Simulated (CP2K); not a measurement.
## Al2Os under changes of volume

One of the cells (13.777 Å³/atom); the others are scaled copies at fixed shape and fractional positions:

```
Os Al
1.0
     4.71286    0.00000    0.00000
     2.60033    3.93057    0.00000
    -3.65660   -1.96528    2.23115
Os Al
1 2
Cartesian
  -0.0132 0.0089 -0.0011
  4.8340 2.5947 0.0103
  2.4782 1.3310 0.0185
```

The cell comes from a database or a generator and needn't be the stable form of this composition.

- Program: CP2K 2026.2
- Functional: PBE
- Dispersion: D4
- Potentials or basis: POTENTIAL_UZH Os GTH-PBE-q16, Al GTH-PBE-q3; TZVP-MOLOPT-PBE-GTH basis
- Density cutoff: 6123 eV
- k mesh: 12 × 12 × 12
- Occupations: gaussian, width 0.05 eV
- Spin: no spin polarisation

```tsv
volume (Å³/atom)	energy over the lowest point (meV/atom)	pressure (GPa)	largest force (eV/Å)
12.950	?	?	?
13.226	10.86	7.8	0.441
13.501	1.59	3.1	0.357
13.777	0.00	-1.2	0.280
14.052	5.30	-4.9	0.222
14.328	16.78	-8.4	0.206
14.603	33.85	-11.4	0.190
```

Problem. What does the run at 12.950 Å³/atom give?

Solution. Energy over the lowest point 28.64 meV/atom; pressure 13.0 GPa; largest force 0.534 eV/Å.

Worked out: A Birch-Murnaghan fit of order 3 (a polynomial in V^(-2/3)) to the other rows has its minimum at 13.70 Å³/atom with B0 = V·E''(V) = 205 GPa and B' = 4.3 at fixed shape and positions, which overstates the stiffness. It gives 28.70 meV/atom at 12.950 Å³/atom, against the run's 28.64, and -dE/dV = 13.0 GPa, against 13.0.

Energies are extrapolated to zero smearing.

Caveats: the basis of atomic orbitals isn't converged, which shifts pressures, moduli and gaps.

Cost: 7 timed runs behind this (PBE+D4 single point; inputs of 3 atoms) took 6.7 to 9.9 min of wall time each (median 7.3 min), on one thread of Arm Neoverse N1. Launch command: `OMP_NUM_THREADS=1 cp2k.psmp -i al2os_eos.inp -o al2os_eos.out`. The hosts were shared, so the times are rough.
